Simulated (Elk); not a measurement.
# InPd: equation of state with LDA

The system is InPd.

```xyz
2
Lattice="3.2719 0.0000 0.0000 0.0000 3.2719 0.0000 0.0000 0.0000 3.2719" Properties=species:S:1:pos:R:3 pbc="T T T"
In    0.0000    0.0000    0.0000
Pd    1.6359    1.6359    1.6359
```

The cell comes from a database or a generator and needn't be the stable form of this composition.

```json
{"Program": "Elk 11.2.3 (patched build)", "Task": "equation of state", "Functional": "LDA", "Potentials or basis": "APW+lo converged", "rgkmax": "10", "k mesh": "8 × 8 × 8", "Occupations": "fermi-dirac, width 0.05 eV", "Spin": "no spin polarisation"}
```

```
Equilibrium volume                      : 16.61 Å³/atom
Bulk modulus                            : 156 GPa
Pressure derivative of the bulk modulus : 6.1 (rough: it moves with the points fitted)
```

Energy against volume, from the lowest point:
| volume (Å³/atom) | energy (meV/atom) |
| --- | --- |
| 16.462 | 0.00 |
| 16.813 | 0.65 |
| 17.163 | 7.82 |
| 17.513 | 20.68 |
| 17.863 | 38.45 |
| 18.214 | 60.52 |
| 18.564 | 85.92 |

All runs of the series together: 4.4 min on 2 threads of Arm Neoverse V1 (shared host).
